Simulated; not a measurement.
# Straining BiTeBr

The calculation used DFT PBE, scalar-relativistic, plane waves, PAW. (420 eV cutoff, 9×9×4 k-mesh, Gaussian smearing of 0.02 eV, no spin polarisation)

The relaxed crystal:

```xyz
3
Lattice="4.3463 0.0000 0.0000 -2.1731 3.7640 0.0000 0.0000 0.0000 7.2178" Properties=species:S:1:pos:R:3 pbc="T T T"
Bi    0.0000    0.0000    0.0363
Te    0.0000    2.5093    1.7781
Br    2.1731    1.2547    5.4034
```

Deformation: biaxial strain in the a-b plane, with the length and tilt of c and the atoms relaxed, all within the symmetry that the strain leaves. Energies are extrapolated to zero smearing. Stress is positive in compression, on the Cartesian axes of the cell above. Gaps are Kohn–Sham gaps over the whole zone.

Spin-orbit coupling is left out, which matters for the bands and energies of heavy elements.

Strains computed: -3.0, -2.0, -1.0, +1.0, +2.0, +3.0 %.

(1) At which strain does the energy stand 4.5 meV/atom over the relaxed crystal with σxx = -0.90, σyy = -0.90, σzz = 0.00 GPa?

Results:

(1) +2.0 %. The gap there is 1.22 eV against 1.35 unstrained.

Time and hardware: 14 of the runs behind this (inputs of 3 atoms) took 8.7 to 47 s of wall time each (median 13 s), on one thread (processor not recorded). Of these: PBE single point, 13 s; PBE cell relaxation (6 runs), 13 to 26 s each. The times give a sense of scale, and aren't a controlled comparison. The program was a development build.
